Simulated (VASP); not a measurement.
Runs of VASP 6.6.1 on FeSi. All rows change the cell; the cell of one of them follows. It takes space group Amm2 (No. 38, orthorhombic). Conventional cell: a = 3.481 Å, b = 3.348 Å, c = 3.823 Å, α = 90.00°, β = 90.00°, γ = 90.00°. Fe (site symmetry mm2) has 8 Si at 2.42 to 2.75 Å and 4 Fe at 2.54 Å as nearest neighbours. Si (site symmetry mm2) is surrounded by 8 Fe at 2.42 to 2.75 Å and 4 Si at 2.54 Å. Measurements of this composition are mostly on another form, of space group No. 198.

| level | potentials or basis | spin | cell | k mesh | gap on the mesh (eV) | pressure (GPa) | moment (μB) | largest force (eV/Å) |
| --- | --- | --- | --- | --- | --- | --- | --- | --- |
| PBE | VASP PAW PBE potentials, release 64 (Fe, Si) | collinear, typed start | Ti replaced by Fe, lengths x 0.938, strained and moved within the space group | 6 × 8 × 8 | none | -0.6 | 0.72 | 0.14 |
| PBE | VASP PAW PBE potentials, release 64 (Ti_sv, Si) | off | all atoms moved at random, cell strained at random | 10 × 14 × 14 | none | 5.2 | - | (c) |
| PBE | VASP PAW PBE potentials, release 64 (Fe, Si) | collinear, typed start | Ti replaced by Fe, lengths x 0.938, strained and moved within the space group | 12 × 16 × 16 | none | -0.4 | 0.73 | 0.14 |
| PBEsol | VASP PAW PBE potentials, release 64 (Ti_sv, Si) | off | functional PBEsol, strained and moved within the space group | 12 × 16 × 16 | none | (a) | - | (b) |

Alike in all rows: task single point; cutoff (eV) 520; smearing gaussian 0.1 eV.

**Question.** Estimate the missing entries.

**Answer.** (a) 13.9; (b) 0.25; (c) 1.86.

Caveats: the moment fell far below its start of 4 μB, so a state of higher moment may lie lower in energy (some runs); forces of over 1 eV/Å show positions far from the minimum, so gaps and moduli don't describe the material at rest (some runs); the PAW data sets were made with another functional, which shifts forces and pressure a little (some runs).

A gap of «none» marks a metal or a gap under the smearing width.

The runs don't all hold the same shells in valence.

Wall times with 2 atoms in the input: PBE single point (3 runs), 24 s to 5.7 min each; PBEsol single point, 2.5 min. They ran on one MPI rank of Intel Xeon 6975P-C (Granite Rapids). Launch command: `mpirun -np 1 vasp_std > vasp.out`. This isn't a like-for-like benchmark. The hosts were shared with other jobs, which can slow a run.
